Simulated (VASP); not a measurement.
# HBr (Cmc2_1) in VASP: a series of runs, part 2 of 2

VASP 6.6.1. The steps go on from the part before.

## Step 3: Single point, PBEsol (strain +0.050 along x and y, +0.000 along z, atoms carried along)

INCAR reads:

```
SYSTEM = HBr
PREC = Accurate ; ENCUT = 520
EDIFF = 1E-6 ; ISMEAR = 0
SIGMA = 0.05 ; LREAL = .FALSE.
LASPH = .TRUE. ; NELM = 60
ALGO = Normal ; ISIF = 2
LWAVE = .FALSE. ; LCHARG = .TRUE.
GGA = PS ; LELF = .TRUE.
LVHAR = .TRUE. ; NBANDS = 16
```

KPOINTS reads:

```
Automatic mesh
0
G
  6 6 4
  0 0 0
```

POSCAR reads:

```
HBr
1.0
    3.2130000000     -2.8560000000      0.0000000000
    3.2130000000      2.8560000000      0.0000000000
    0.0000000000      0.0000000000      5.6140000000
H Br
2 2
Direct
    0.9250000000      0.0750000000      0.8210000000
    0.0750000000      0.9250000000      0.3210000000
    0.7500000000      0.2500000000      0.0000000000
    0.2500000000      0.7500000000      0.5000000000
```

Potentials or basis: VASP PAW PBE potentials, release 64 (H, Br).

Started as:

```
$ cat potpaw_PBE.64/H/POTCAR potpaw_PBE.64/Br/POTCAR > POTCAR
$ mpirun -np 1 vasp_std > vasp.out
```

OUTCAR:

```text
SYSTEM = HBr
   PREC = Accurate
   ENCUT = 520
   EDIFF = 1E-6
   ISMEAR = 0
   LREAL = .FALSE.
   LASPH = .TRUE.
   NELM = 60
   ISIF = 2
   GGA = PS

 ion  position               nearest neighbor table
   1  0.925  0.075  0.821-   3 1.42
   2  0.075  0.925  0.321-   4 1.42
   3  0.750  0.250  0.000-   1 1.42
   4  0.250  0.750  0.500-   2 1.42

  LATTYP: Found a base centered orthorhombic cell.
 ALAT       =     5.7120000000
 B/A-ratio  =     1.1250000000
 C/A-ratio  =     0.9828431373

  Lattice vectors:

 A1 = (  -3.2130000000,  -2.8560000000,   0.0000000000)
 A2 = (   3.2130000000,  -2.8560000000,   0.0000000000)
 A3 = (   0.0000000000,   0.0000000000,   5.6140000000)

Analysis of symmetry for initial positions (statically):
=====================================================================
 Subroutine PRICEL returns:
 Original cell was already a primitive cell.

 Routine SETGRP: Setting up the symmetry group for a
 base centered orthorhombic supercell.

 Subroutine GETGRP returns: Found  4 space group operations
 (whereof  2 operations were pure point group operations)
 out of a pool of  8 trial point group operations.

The static configuration has the point symmetry C_1h.
 The point group associated with its full space group is C_2v.

Analysis of symmetry for dynamics (positions and initial velocities):
=====================================================================
 Subroutine PRICEL returns:
 Original cell was already a primitive cell.

 Routine SETGRP: Setting up the symmetry group for a
 base centered orthorhombic supercell.

 Subroutine GETGRP returns: Found  4 space group operations
 (whereof  2 operations were pure point group operations)
 out of a pool of  8 trial point group operations.

The dynamic configuration has the point symmetry C_1h.
 The point group associated with its full space group is C_2v.

 Subroutine INISYM returns: Found  4 space group operations
 (whereof  2 operations are pure point group operations),
 and found     1 'primitive' translations

----------------------------------------------------------------------------------------

                                     Primitive cell

  volume of cell :     103.0318

  direct lattice vectors                    reciprocal lattice vectors
     3.213000000 -2.856000000  0.000000000     0.155617803 -0.175070028  0.000000000
     3.213000000  2.856000000  0.000000000     0.155617803  0.175070028  0.000000000
     0.000000000  0.000000000  5.614000000     0.000000000  0.000000000  0.178126113

  length of vectors
     4.298849265  4.298849265  5.614000000     0.234235811  0.234235811  0.178126113

  position of ions in fractional coordinates (direct lattice)
     0.925000000  0.075000000  0.821000000
     0.075000000  0.925000000  0.321000000
     0.750000000  0.250000000  0.000000000
     0.250000000  0.750000000  0.500000000

  ion indices of the primitive-cell ions
   primitive index   ion index
                 1           1
                 2           2
                 3           3
                 4           4

----------------------------------------------------------------------------------------

 KPOINTS: Automatic mesh

[... 26 lines left out ...]
  0.333333  0.000000  0.000000      4.000000
  0.500000  0.000000  0.000000      2.000000
  0.166667  0.166667  0.000000      2.000000
  0.333333  0.166667  0.000000      4.000000
[... 16 lines left out ...]
  0.333333  0.333333  0.250000      4.000000
  0.500000  0.333333  0.250000      8.000000
 [... further k-points ...]
   k-points           NKPTS =     39   k-points in BZ     NKDIM =     39   number of bands    NBANDS=     16
   number of dos      NEDOS =    301   number of ions     NIONS =      4
   total plane-waves  NPLWV =  43008
   dimension x,y,z NGX =    32 NGY =   32 NGZ =   42
   dimension x,y,z NGXF=    64 NGYF=   64 NGZF=   84
   ions per type =               2   2
   NGX,Y,Z   is equivalent  to a cutoff of  12.38, 12.38, 12.44 a.u.
   NGXF,Y,Z  is equivalent  to a cutoff of  24.75, 24.75, 24.87 a.u.
 SYSTEM =  HBr
   PREC   = accura    normal or accurate (medium, high low for compatibility)
   ISTART =      0    job   : 0-new  1-cont  2-samecut
   ICHARG =      2    charge: 1-file 2-atom 10-const
   ISPIN  =      1    spin polarized calculation?
   LNONCOLLINEAR =      F non collinear calculations
   LSORBIT =      F    spin-orbit coupling
   LASPH  =      T    aspherical Exc in radial PAW
   ENCUT  =  520.0 eV  38.22 Ry    6.18 a.u.   7.99  7.99 10.44*2*pi/ulx,y,z
   NELM   =     60;   NELMIN=  2; NELMDL= -5     # of ELM steps
   EDIFF  = 0.1E-05   stopping-criterion for ELM
   LREAL  =      F    real-space projection
   EDIFFG = 0.1E-04   stopping-criterion for IOM
   NSW    =      0    number of steps for IOM
   IBRION =     -1    ionic relax: 0-MD 1-quasi-New 2-CG
   NFREE  =      0    steps in history (QN), initial steepest desc. (CG)
   ISIF   =      2    stress and relaxation
   ISYM   =      2    0-nonsym 1-usesym 2-fastsym
   POTIM  = 0.5000    time-step for ionic-motion
   TEBEG  =    0.0;   TEEND  =   0.0 temperature during run
   PSTRESS=    0.0 pullay stress
   NELECT =      16.0000    total number of electrons
   NUPDOWN=      -1.0000    fix difference up-down
   EMIN   =  10.00;   EMAX   =-10.00  energy-range for DOS
   EFERMI =   0.00;   METHOD = LEGACY
   ISMEAR =     0;   SIGMA  =   0.05  broadening in eV -4-tet -1-fermi 0-gaus
   EFERMI_NEDOS =   21; number of points for ismear=-14 and -15
   IALGO  =     38    algorithm
   IMIX   =      4    mixing-type and parameters
     AMIX     =   0.40;   BMIX     =  1.00
     AMIX_MAG =   1.60;   BMIX_MAG =  1.00
  volume/ion in A,a.u.               =      25.76       173.82
  Fermi-wavevector in a.u.,A,eV,Ry     =   0.879949  1.662863 10.535141  0.774311
  Thomas-Fermi vector in A             =   2.000243
   LORBIT       =      0    0 simple, 1 ext, 2 COOP (PROOUT), +10 PAW based schemes
   GGA     = PS    functional components
   LHFCALC =     F    Hartree Fock is set to
   AEXX    =    0.0000 exact exchange contribution
   IVDW    =     0    specifies the selected vdW correction
   LEPSILON=     F    determine dielectric tensor
   LRPA    =     F    only Hartree local field effects (RPA)
 non-spin polarized calculation
 Gauss-broadening in eV      SIGMA  =   0.05
  energy-cutoff  :      520.00
  volume of cell :      103.03
 maximum number of plane-waves:      2802
   NGX = 15   NGY = 15   NGZ = 21

 number of electron      15.9999990 magnetization

 Free energy of the ion-electron system (eV)
  ---------------------------------------------------
  ext. energy  EPLUGINS =         0.00000000
  ---------------------------------------------------
  free energy    TOTEN  =       -11.16428104 eV

  energy without entropy =      -11.16428104  energy(sigma->0) =      -11.16428104

 E-fermi :  -2.3997     XC(G=0):  -6.8604

 val. band max:       -2.6352447834   @ k =   0.0000   0.0000   0.0000
 cond. band min:       1.9318287266   @ k =   0.0000   0.0000   0.0000
 fundamental gap:      4.5670735100
 Fermi energy:        -2.3997117172

 k-point     1 :       0.0000    0.0000    0.0000
  band No.  band energies     occupation
      1     -16.6300      2.00000
      2     -16.1843      2.00000
      3      -7.1244      2.00000
      4      -6.6062      2.00000
      5      -3.2100      2.00000
      6      -3.0985      2.00000
[... 433 lines left out ...]
      3      -7.0018      2.00000
      4      -6.8611      2.00000
      5      -3.9796      2.00000
      6      -3.5465      2.00000
[... 8 lines left out ...]
     15       9.1310      0.00000
     16       9.8809      0.00000

 [... further k-points ...]

------------------------ aborting loop because EDIFF is reached ----------------------------------------

  FORCE on cell =-STRESS in cart. coord.  units (eV):
  Direction    XX          YY          ZZ          XY          YZ          ZX
  --------------------------------------------------------------------------------------
  -------------------------------------------------------------------------------------
  Total       -0.0551107      0.7007270      0.8087720      0.0000000      0.0000000      0.0000000
  in kB       -0.8569885     10.8965264     12.5766608      0.0000000      0.0000000      0.0000000
  external PRESSURE =       7.5387329 kB  Pullay stress =       0.0000000 kB

 VOLUME and BASIS-vectors are now :
 -----------------------------------------------------------------------------
  energy-cutoff  :      520.00
  volume of cell :      103.03
      direct lattice vectors                 reciprocal lattice vectors
     3.213000000 -2.856000000  0.000000000     0.155617803 -0.175070028  0.000000000
     3.213000000  2.856000000  0.000000000     0.155617803  0.175070028  0.000000000
     0.000000000  0.000000000  5.614000000     0.000000000  0.000000000  0.178126113

 POSITION                                       TOTAL-FORCE (eV/Angst)
 -----------------------------------------------------------------------------------
      3.21300     -2.42760      4.60909         0.000000     -0.634166     -0.631284
      3.21300      2.42760      1.80209         0.000000      0.634166     -0.631284
      3.21300     -1.42800      0.00000         0.000000      0.502767      0.631284
      3.21300      1.42800      2.80700         0.000000     -0.502767      0.631284
 -----------------------------------------------------------------------------------
    total drift:                               -0.000000     -0.000000      0.000068

  FREE ENERGIE OF THE ION-ELECTRON SYSTEM (eV)
  ---------------------------------------------------
  free  energy   TOTEN  =       -11.1642810393 eV

  energy  without entropy=      -11.1642810393  energy(sigma->0) =      -11.16428104
```

OSZICAR:

```text
N       E                     dE             d eps       ncg     rms          rms(c)
DAV:   1     0.820782498436E+02    0.82078E+02   -0.60294E+03  1248   0.794E+02
DAV:   2    -0.411924352038E+01   -0.86197E+02   -0.81095E+02  1800   0.146E+02
DAV:   3    -0.112617089258E+02   -0.71425E+01   -0.71209E+01  1504   0.472E+01
DAV:   4    -0.113281695915E+02   -0.66461E-01   -0.66451E-01  1600   0.545E+00
DAV:   5    -0.113286937290E+02   -0.52414E-03   -0.52414E-03  1552   0.491E-01    0.891E+00
DAV:   6    -0.111978021870E+02    0.13089E+00   -0.91788E-02  1288   0.166E+00    0.476E+00
DAV:   7    -0.111625871794E+02    0.35215E-01   -0.98615E-02  1392   0.176E+00    0.604E-01
DAV:   8    -0.111639553473E+02   -0.13682E-02   -0.67913E-03  1392   0.505E-01    0.197E-01
DAV:   9    -0.111641559497E+02   -0.20060E-03   -0.31066E-04  1536   0.110E-01    0.522E-02
DAV:  10    -0.111642599429E+02   -0.10399E-03   -0.11073E-04  1312   0.654E-02    0.176E-02
DAV:  11    -0.111642773441E+02   -0.17401E-04   -0.12549E-05  1448   0.232E-02    0.103E-02
DAV:  12    -0.111642797688E+02   -0.24247E-05   -0.14346E-06  1144   0.745E-03    0.526E-03
DAV:  13    -0.111642809625E+02   -0.11936E-05   -0.20619E-06  1312   0.779E-03    0.138E-03
DAV:  14    -0.111642810393E+02   -0.76815E-07   -0.95995E-08  1168   0.204E-03
   1 F= -.11164281E+02 E0= -.11164281E+02  d E =-.451747E-13
```

stdout:

```text
POSCAR found type information on POSCAR H Br
 POSCAR found :  2 types and       4 ions
 scaLAPACK will be used
 -----------------------------------------------------------------------------
|                                                                             |
|                                                                             |
|     You enforced a specific xc type in the INCAR file but a different       |
|     I HOPE YOU KNOW WHAT YOU ARE DOING!                                     |
|                                                                             |
 -----------------------------------------------------------------------------

 LDA part: xc-table for (Slater+PW92), standard interpolation
 POSCAR, INCAR and KPOINTS ok, starting setup
 FFT: planning ... GRIDC
 FFT: planning ... GRID_SOFT
 FFT: planning ... GRID
 WAVECAR not read
 entering main loop
```

It took 31 s on 1 thread of Intel Xeon Platinum 8488C (Sapphire Rapids), shared host; peak memory 0.22 GiB.

What came out:

| Property | Result |
| --- | --- |
| Free energy | -11.1643 eV |
| Pressure | 0.8 GPa |
| Largest force | 0.895 eV/Å |
| Band gap on the k mesh | 4.57 eV, direct |

Forces on the atoms (eV/Å):
```
H    0.000 -0.634 -0.631
H    0.000  0.634 -0.631
Br   0.000  0.503  0.631
Br   0.000 -0.503  0.631
```

Stress tensor (GPa, compression positive):
```
-0.09  0.00  0.00
 0.00  1.09  0.00
 0.00  0.00  1.26
```

Levels at points of the mesh, in eV from the valence-band top:
```
           k point  band 5  band 6  band 7  band 8  band 9  band 10  band 11  band 12
(0.00, 0.00, 0.00)   -0.57   -0.46   -0.39    0.00    4.57     6.15     6.99     8.08
(0.50, 0.00, 0.00)   -1.17   -1.03   -0.43   -0.39    6.54     6.70     8.43     8.56
(0.50, 0.50, 0.00)   -1.58   -0.88   -0.62   -0.41    5.38     5.47     6.96     8.17
(0.00, 0.00, 0.50)   -0.78   -0.78   -0.23   -0.23    6.60     6.60     7.83     7.83
(0.50, 0.00, 0.50)   -0.92   -0.92   -0.26   -0.26    5.74     5.74     8.44     8.44
(0.50, 0.50, 0.50)   -1.05   -1.05   -0.95   -0.95    6.49     6.49     8.61     8.61
```

Caveat: the PAW data sets were made with another functional, which shifts forces and pressure a little. A k mesh can miss the band edges.

## Step 4: Single point, PBEsol (strain -0.025 along x and y, +0.050 along z, atoms carried along)

INCAR reads:

```
ALGO     = Fast           # electronic algorithm
EDIFF    = 1E-6           # SCF threshold, eV
ENCUT    = 520            # plane-wave cutoff, eV
GGA      = PS             # functional
ISIF     = 2              # what is computed and relaxed
ISMEAR   = 0              # smearing method
LASPH    = T              # aspherical terms in the spheres
LCHARG   = F              # write CHGCAR
LREAL    = F              # projectors in reciprocal space
LWAVE    = F              # write WAVECAR
NBANDS   = 16             # bands
NELM     = 80             # most SCF steps
PREC     = Accurate       # precision mode
SIGMA    = 0.05           # smearing width, eV
```

KPOINTS reads:

```
k-points
0
Gamma
  6 6 4
```

POSCAR reads:

```
HBr
1.0
    2.9835000000     -2.6520000000      0.0000000000
    2.9835000000      2.6520000000      0.0000000000
    0.0000000000      0.0000000000      5.8947000000
H Br
2 2
Direct
    0.9250000000      0.0750000000      0.8210000000
    0.0750000000      0.9250000000      0.3210000000
    0.7500000000      0.2500000000      0.0000000000
    0.2500000000      0.7500000000      0.5000000000
```

Started as:

```
$ cat potpaw_PBE.64/H/POTCAR potpaw_PBE.64/Br/POTCAR > POTCAR
$ mpirun -np 1 vasp_std > vasp.out
```

Wall time 32 s (1 thread of Intel Xeon Platinum 8488C (Sapphire Rapids), shared host); peak memory 0.22 GiB.

It converged, with:

```
Free energy            : -11.1353 eV
Pressure               : 1.7 GPa
Largest force          : 1.216 eV/Å
Band gap on the k mesh : 4.43 eV, direct
```

Forces on the atoms (eV/Å):
```
H    0.000 -0.821 -0.897
H    0.000  0.821 -0.897
Br   0.000  0.738  0.897
Br   0.000 -0.738  0.897
```

Stress tensor (GPa, compression positive):
```
0.35 0.00 0.00
0.00 2.34 0.00
0.00 0.00 2.39
```

Levels at points of the mesh, in eV from the valence-band top:
```csv
k point,band 5,band 6,band 7,band 8,band 9,band 10,band 11,band 12
"(0.00, 0.00, 0.00)",-0.67,-0.49,-0.45,0.00,4.43,6.21,6.84,8.20
"(0.50, 0.00, 0.00)",-1.64,-1.44,-0.46,-0.38,6.58,6.64,8.41,8.58
"(0.50, 0.50, 0.00)",-1.99,-1.15,-0.92,-0.86,5.17,5.23,6.67,7.56
"(0.00, 0.00, 0.50)",-0.88,-0.88,-0.23,-0.23,6.53,6.53,7.65,7.65
"(0.50, 0.00, 0.50)",-1.25,-1.25,-0.31,-0.31,5.52,5.52,8.58,8.58
"(0.50, 0.50, 0.50)",-1.48,-1.48,-1.22,-1.22,6.24,6.24,8.14,8.14
```

Caveat: the PAW data sets were made with another functional, which shifts forces and pressure a little.

## Step 5: Overview

| cell | gap on the mesh (eV) | pressure (GPa) | largest force (eV/Å) |
| --- | --- | --- | --- |
| strain -0.050 along x and y, -0.050 along z, atoms carried along | 4.90 | 8.7 | 4.36 |
| strain +0.050 along x and y, +0.000 along z, atoms carried along | 4.57 | 0.8 | 0.89 |
| strain -0.025 along x and y, +0.050 along z, atoms carried along | 4.43 | 1.7 | 1.22 |

Alike in all rows: task single point; level PBEsol; potentials or basis VASP PAW PBE potentials, release 64 (H, Br); no spin polarisation; k mesh 6 × 6 × 4; cutoff (eV) 520; smearing gaussian 0.05 eV.

Caveats: the PAW data sets were made with another functional, which shifts forces and pressure a little.

Absolute energies hang on the potentials; compare differences alone.
